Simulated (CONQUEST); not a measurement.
An input for CONQUEST 1.3 (KMnF3):

Conquest_input

```
IO.Title KMnF3
IO.Coordinates coords.dat
IO.FractionalAtomicCoords F
IO.Iprint 2
IO.Iprint_init 1
General.NumberOfSpecies 3
General.PseudopotentialType hamann
General.FunctionalType -105130
General.DifferentFunctional T
AtomMove.TypeOfRun static
AtomMove.FullStress T
Grid.GridCutoff 120
DM.SolutionMethod diagon
Diag.MPMesh T
Diag.GammaCentred T
Diag.MPMeshX 3
Diag.MPMeshY 3
Diag.MPMeshZ 3
Diag.kT 0.00183747
minE.SCTolerance 1e-6
SC.MaxIters 75
IO.AtomChargeOutput T
Spin.SpinPolarised T
Spin.FixSpin F
SC.LinearMixingFactor 0.3
SC.MaxPulay 8
%block ChemicalSpeciesLabel
1 54.940 Mn
2 39.100 K
3 19.000 F
%endblock
%block Mn
Atom.SpinNeUp 8.5050
Atom.SpinNeDn 6.4950
%endblock
%block K
Atom.SpinNeUp 4.5000
Atom.SpinNeDn 4.5000
%endblock
%block F
Atom.SpinNeUp 3.5000
Atom.SpinNeDn 3.5000
%endblock
```

The input coords.dat:

```
    7.9166296539     0.0000000000     0.0000000000
    0.0000000000     7.9166296539     0.0000000000
    0.0000000000     0.0000000000     7.9166296539
5
  0.9690800000   0.0182670000   0.9741150000 1 T T T
  0.5017250000   0.5005000000   0.5203290000 2 T T T
  0.5125400000   0.0035140000   0.9755040000 3 T T T
  0.9983670000   0.4892030000   0.0093640000 3 T T T
  0.0074770000   0.0218000000   0.5150740000 3 T T T
```

Potentials or basis: PseudoDojo NC PBE, DZP, grid cutoff 120 Ha.

Command:

```console
$ Conquest
```

Question: How does this run end?

Answer: The run stopped without a result. It printed:

Output:

```text
Simulation cell dimensions:     7.9166 a0 x     7.9166 a0 x     7.9166 a0

      Atomic coordinates (a0)
         Atom         X         Y         Z  Species
            1    0.9691    0.0183    0.9741        1
            2    0.5017    0.5005    0.5203        2
            3    0.5125    0.0035    0.9755        3
            4    0.9984    0.4892    0.0094        3
            5    0.0075    0.0218    0.5151        3

[... 36 lines left out ...]

           radial cut-off to be used is taken to be max PAO cut-off radius for this species:   11.529076

           greatest ang. mom. for making density from PAOs:  2

           radial cut-off to be used is taken to be max PAO cut-off radius for this species:    4.420713

           greatest ang. mom. for making density from PAOs:  2
    Minimum blocs/proc is     1000. Maximum blocs/proc is     1000
  Error in process    1
  Atoms are too close to each other:         1         3

MPI_ABORT
```

Time and hardware: the B86bPBE single point behind this lasted 0.81 s of wall time on one thread of AMD EPYC 9R45 (Zen 5). The host was shared, so the time is rough.
